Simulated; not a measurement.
## Property card for MoP4

These are results of DFT PBE, scalar-relativistic, plane waves, PAW, not measurements.

Cutoff 420 eV; k points 8×8×8 on the computed 10-atom cell (Γ-centred); Gaussian smearing, width 0.10 eV; no spin polarisation.

The structure is relaxed at this level of theory with its symmetry kept. Whether it is the stable form of this composition wasn't checked.

```cif
data_structure
_symmetry_space_group_name_H-M 'C2/c'
_symmetry_Int_Tables_number 15
_cell_length_a 5.3418
_cell_length_b 11.2131
_cell_length_c 5.8601
_cell_angle_alpha 90.000
_cell_angle_beta 110.689
_cell_angle_gamma 90.000
_cell_volume 328.37
loop_
_atom_site_label
_atom_site_type_symbol
_atom_site_symmetry_multiplicity
_atom_site_Wyckoff_symbol
_atom_site_fract_x
_atom_site_fract_y
_atom_site_fract_z
_atom_site_occupancy
Mo1 Mo 4 e 0.50000 0.55893 0.25000 1
P1 P 8 f 0.77864 0.59442 0.68273 1
P2 P 8 f 0.77730 0.72195 0.18941 1
```

```json
{"Space group": "C2/c (No. 15)", "Volume per atom": "16.42 Å³", "Formation energy from the elements' standard states (uncorrected)": "-0.366 eV/atom", "Kohn–Sham band gap": "none (metal)", "Density of states at the Fermi level": "0.64 states/eV per cell", "Löwdin character within 0.5 eV of the Fermi level": "Mo 4d 50 %, P 3p 34 %, P 3s 9 %, unprojected 7 %", "Bader charges (e)": "Mo (2 in the cell) 0.78, P (4 in the cell) -0.29, P (4 in the cell) -0.10"}
```

Cost: 1 run of about 7.5 core-minutes, on Arm Neoverse V2 (shared hosts).